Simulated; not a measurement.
Runs of the program on SrSi. Symmetry: Cmcm, No. 63, orthorhombic system. The conventional cell has a = 4.830 Å, b = 11.330 Å, c = 4.040 Å, α = 90.00°, β = 90.00°, γ = 90.00°. Sr (site symmetry m2m) is surrounded by 7 Si at 3.26 to 3.36 Å. Si (site symmetry m2m) is surrounded by 2 Si at 2.51 Å.

```csv
task,level,cell,cutoff (eV),basis error allowed,gap on the mesh (eV),pressure (GPa),largest force (eV/Å)
single point,PBEsol,as given,178,0.001 eV/atom,none,-1.7,0.29
band structure,PBEsol,as given,159,0.002 eV/atom,-,-1.7,0.29
band structure,r2SCAN,as given,158,0.002 eV/atom,-,-0.1,(a)
band structure,LDA,as given,159,0.002 eV/atom,-,-3.1,0.31
single point,PBEsol,"atoms moved at random, drawn with an rms of 0.05 Å",179,0.001 eV/atom,none,-1.8,0.46
```

Alike in all rows: potentials or basis all-electron LAPW, scalar-relativistic; no spin polarisation; k mesh 6 × 6 × 7; smearing fermi-dirac 0.05 eV.

Question: Estimate the missing entries.

Answer: (a) 0.34.

A k mesh can miss the band edges, and the runs leave out spin-orbit coupling on Sr.

A gap of «none» marks a metal or a gap under the smearing width.

The runs don't all hold the same shells in valence.

Wall times with 4 atoms in the input: LDA band structure, 26 s; PBEsol band structure, 27 s; r2SCAN band structure, 30 s; PBEsol single point (2 runs), 20 to 97 s each. They ran on 2 threads of Arm Neoverse V1. Each time covers all that its run computed. The hosts were shared with other jobs. The program was a development build.
